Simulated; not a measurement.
## Settings and field gradients in CeSiO₄

Cell: a COD entry, taken as it stands.

Space group I4_1/amd:1 (No. 141); a = 6.9564, c = 6.1953 Å.

| site | Wyckoff | site symmetry | x | y | z |
| --- | --- | --- | --- | --- | --- |
| Ce | 4a | -4m2 | 0.0000 | 0.5000 | 0.2500 |
| Si | 4b | -4m2 | 0.5000 | 0.0000 | 0.2500 |
| O | 16h | .m. | 0.5000 | 0.3202 | 0.8239 |

One atom of each set is listed; the run and its k-mesh use a cell of 12 atoms with edges of 5.81, 5.81, 5.81 Å.

Reference run. All values are calculated (DFT, PBE, plane waves and PAW, scalar-relativistic, 420 eV cutoff, Γ-centred 5×5×5 k-points, Fermi–Dirac smearing 0.02 eV), not measured.

It gives V_zz (10²¹ V/m²) O 4.73 (η 0.34), Ce -2.81 (η 0.00), Si -2.29 (η 0.00). Each of these runs changes the input as listed (caps on SCF iterations aside):

A. scf.mixing: not typed → {algorithm: anderson, beta: 0.005, ndim: 1}
B. hamiltonian.xc: pbe → revpbe

(1) How does each run end, and how far do the gradients move?

Answers

(1) 

```json
{"run": "A", "O V_zz (η)": "4.73 (0.34)", "Ce V_zz (η)": "-2.81 (0.00)", "Si V_zz (η)": "-2.29 (0.00)", "largest change of a gradient tensor, all atoms": "0.00", "note": "converged; mixing stalled and the program minimised the free energy directly"}
{"run": "B", "O V_zz (η)": "4.82 (0.38)", "Ce V_zz (η)": "-2.86 (0.00)", "Si V_zz (η)": "-2.28 (0.00)", "largest change of a gradient tensor, all atoms": "0.16", "note": "converged"}
```

Run B moves them most, on O (V_zz from 4.73 to 4.82). Run A holds mixing far too weak, which doesn't reach the result here.

On the reference run: At this cell the PBE pressure is 6 GPa, so with PBE the cell would grow if it were relaxed. The largest force is 1.1 eV/Å, so the atoms aren't at the calculated equilibrium and relaxing them would move these values. Without spin–orbit coupling the gradients at and beside Ce can be off by some per cent, at some sites by more.

Timing: 3 timed runs behind this (inputs of 12 atoms) took 13 to 62 s of wall time each, on one thread of Arm Neoverse V2. Launch command: `dft run input.yaml --threads 1 --pin off --max-ram 2560MiB --backend cpu --events-out ev --progress --plain --runs-dir out`. The hosts were shared, so the times are rough. The program was a development build.
